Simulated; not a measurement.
## ZnSe: what symmetry allows forces and stress to be

```
CELL_PARAMETERS angstrom
3.88587 0.00000 0.00000
-1.94294 3.54419 0.02840
0.00000 0.05381 6.26991
ATOMIC_POSITIONS crystal
Zn 0.28864 0.57729 0.96631
Zn 0.70913 0.41827 0.51649
Se 0.32973 0.65946 0.39675
Se 0.67249 0.34498 0.89045
```

Level of theory: DFT PBEsol, scalar-relativistic, plane waves, PAW.

Plane waves to 420 eV, a k mesh through Γ of 9×9×4 on the computed 4-atom cell and Gaussian smearing (0.02 eV); no spin polarisation.

This distorted cell has space group Cm, with 2 operations.

Question: Without a calculation: in which directions can each atom feel a force?

Answer: A force must be left unchanged by every operation that keeps its atom in place, so it lies in the space that those operations leave fixed. Atoms that the group maps onto each other feel forces of one size.
```csv
atom,site symmetry,operations at the site,equivalent to atom,allowed force (Cartesian)
Zn1,m,2,1,"in the plane normal to (1.00, 0.00, 0.00)"
Zn2,m,2,2,"in the plane normal to (1.00, 0.00, 0.00)"
Se3,m,2,3,"in the plane normal to (1.00, 0.00, 0.00)"
Se4,m,2,4,"in the plane normal to (1.00, 0.00, 0.00)"
```

That leaves 8 independent force components of 12, tied by 2 conditions that the forces sum to zero, so 6 remain. A relaxation in this cell that keeps the symmetry moves the atoms in these directions alone.

Question: And the stress tensor?

Answer: It must be invariant under the point group, which leaves 4 independent components: xz, xy vanish.

Question: Do the computed values obey this?

Answer: Yes. Forces (eV/Å):
```
Zn1  0.000  2.269  1.970
Zn2  0.000 -1.353 -0.028
Se3  0.000  1.426 -1.497
Se4  0.000 -2.342 -0.445
```

Stress (GPa, compression positive, xx yy zz yz xz xy): 21.73 0.62 5.20 -0.76 0.00 0.00. The program imposes the same operations on density, forces and stress, so this confirms the analysis and is no independent test of the calculation.

This wurtzite form isn't the usual stable structure of the compound.

The PBEsol single point behind this (4 atoms in its input) took 16 s of wall time on one thread (processor not recorded). The program was a development build.
